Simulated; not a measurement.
MnSe, explained

Level of theory: DFT, PBE, scalar-relativistic, collinear spin; plane waves to 420 eV with PAW datasets, 10×10×5 k-mesh, Gaussian smearing of 0.05 eV. The datasets are the program's generated set soft_2.

The chain of runs began from a cell as deposited in COD, expanded in volume. Of that entry: the entry's cell lengths or inner coordinates differ somewhat from later room-temperature determinations.

The relaxed structure (symmetry read at 0.01 Å). The structure is trigonal, space group R-3m (No. 166). Conventional cell: a = 3.824 Å, b = 3.824 Å, c = 9.316 Å, α = 90.00°, β = 90.00°, γ = 120.00°. Mn (site symmetry -3m) has 6 Se at 2.70 Å as nearest neighbours. Se (site symmetry -3m) has 6 Mn at 2.70 Å as nearest neighbours. (Shells end 15 % past the nearest neighbour.)

Results at this level of theory:

| Item | Value |
| --- | --- |
| Volume | 19.66 Å³/atom |
| Band gap | 0.60 eV (band path included; the mesh alone gives 0.68 eV) |
| Smallest direct gap | 0.96 eV (over both spins) |
| Magnetic state | antiferromagnetic |
| Site spin moments | Mn 4.16, -4.16 μB |
| Spin moment of the cell | 0.00 μB |
| Bader charges | Mn 1.05; Se -1.05 e |
| Formation energy from the elements (0 K, uncorrected) | -0.38 eV/atom |
| Bulk modulus (Birch–Murnaghan) | 67 GPa |
| Pressure derivative B0′ | 4.0 |
| Shear modulus (Hill) | 35 GPa |
| Young's modulus | 89 GPa |
| Poisson's ratio | 0.28 |
| Elastically stable | yes |

Task: What kind of gap is it?

Result: It is indirect: 0.60 eV, against 0.96 eV for the smallest direct gap. Within 0.6 eV of the edges the projected states are 56 % Se 4p at the top of the valence band and 91 % Mn 3d at the bottom of the conduction band. The valence edge mixes anion p with metal states, so the bond is partly covalent and the gap isn't a plain transfer from Se to Mn.

Task: How ionic is it?

Result: Bader charges against formal ones: Mn +1.05 (+2), Se −1.05 (−2). The cations give up 53 % of the formal charge; Bader charges stay under formal ones because the anions' density reaches into the cations' basins, the more so the higher the formal charge and the softer the anion.

Task: How stiff is it, in energy terms?

Result: B0·V0 = 67.0 GPa × 19.66 Å³ = 8.22 eV/atom sets the scale: near the minimum ΔE ≈ ½ B0 V0 x², with x = V/V0 − 1, and a pressure of 0.7 GPa squeezes the volume by about 1 %. At the ends of the curve: x = −5.5 % predicts 12.4 meV/atom and the run gives 13.6; x = +10.0 % predicts 41.2 meV/atom and the run gives 35.1. Compression costs more and expansion less than the parabola says, since the crystal stiffens as it shrinks; B0′ measures that.

Task: Which Debye temperature follows from the elastic moduli?

Result: K = 67 GPa and G = 35 GPa (Hill). With a density of 5.655 g/cm³ (mean mass 67.0 u, 19.66 Å³/atom), K = 67.0 and G = 34.8 GPa from the unrounded constants, v_l = √((K + 4G/3)/ρ) = 4480 m/s and v_t = √(G/ρ) = 2480 m/s. The mean [(1/v_l³ + 2/v_t³)/3]^(−1/3) is 2760 m/s, and θ_D = (ħ/k_B)(6π²/V)^(1/3) v_m ≈ 300 K, with V the volume an atom.

Kohn–Sham gaps of semilocal functionals lie under measured ones, often by a third or more. The run wasn't fully tested for a lower electronic state. Site moments are of spin, integrated over atomic spheres.

Run times: 9 of the runs behind this (inputs of 4 atoms) took 13 to 76 s of wall time each (median 14 s), on 4 threads of Arm Neoverse V2. Of these: PBE fixed-volume relaxation (7 runs), 13 to 14 s each; PBE elastic-constant run, 76 s. Launch command: `dft run input.yaml --threads 4 --pin off --max-ram 7168MiB --backend cpu --events-out ev --progress --plain --runs-dir out`. The times give a sense of scale, and aren't a controlled comparison. The hosts were shared with other jobs. The program was a development build.
